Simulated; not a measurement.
## TaS2 under changes of volume

One of the cells (20.191 Å³/atom); the others are scaled copies at fixed shape and fractional positions:

```xyz
6
Lattice="3.3385 0.0000 0.0000 -1.6693 2.8912 0.0000 0.0000 0.0000 12.5511" Properties=species:S:1:pos:R:3 pbc="T T T"
Ta    0.0000    0.0000    9.4133
Ta    0.0000    0.0000    3.1378
S     0.0000    1.9275    4.6874
S     1.6693    0.9637   10.9630
S     1.6693    0.9637    7.8637
S     0.0000    1.9275    1.5881
```

The cell is a database's computed one.

- Program: an electronic-structure code
- Functional: revPBE
- Dispersion: D4
- Potentials or basis: built-in PAW
- Cutoff: 420 eV (not typed: the program's choice for these potentials)
- k mesh: 9 × 9 × 3
- Occupations: fermi-dirac, width 0.05 eV
- Spin: no spin polarisation

```tsv
volume (Å³/atom)	energy over the lowest point (meV/atom)	pressure (GPa)	largest force (eV/Å)
18.980	19.66	7.1	1.319
19.384	6.00	3.9	0.946
19.788	0.00	1.0	0.600
20.191	0.89	-1.6	0.278
20.595	?	?	?
20.999	20.66	-6.0	0.296
21.403	38.34	-7.9	0.553
```

Question: What does the run at 20.595 Å³/atom give?

Answer: Energy over the lowest point 7.99 meV/atom; pressure -3.9 GPa; largest force 0.020 eV/Å.

Worked out: A Birch-Murnaghan fit of order 3 (a polynomial in V^(-2/3)) to the other rows has its minimum at 19.93 Å³/atom with B0 = V·E''(V) = 130 GPa and B' = 4.2 at fixed shape and positions, which overstates the stiffness. It gives 7.99 meV/atom at 20.595 Å³/atom, against the run's 7.99, and -dE/dV = -4.0 GPa, against -3.9.

Energies are extrapolated to zero smearing.

Caveats: the PAW data sets come from PBE, with cores solved anew for the run's functional, which leaves a small shift of forces and pressure; forces of over 1 eV/Å show positions far from the minimum, so gaps and moduli don't describe the material at rest (some runs).

Run times: 7 timed runs behind this (revPBE+D4 single point; inputs of 6 atoms) needed 2.1 to 2.7 s of wall time each (median 2.4 s), on 2 threads of AMD EPYC 7B13 (Zen 3). Launch command: `dft run input.yaml --threads 2 --pin off --max-ram 5120MiB --backend cpu --events-out ev --progress --plain --runs-dir out`. The hosts were shared, and the program was a development build.
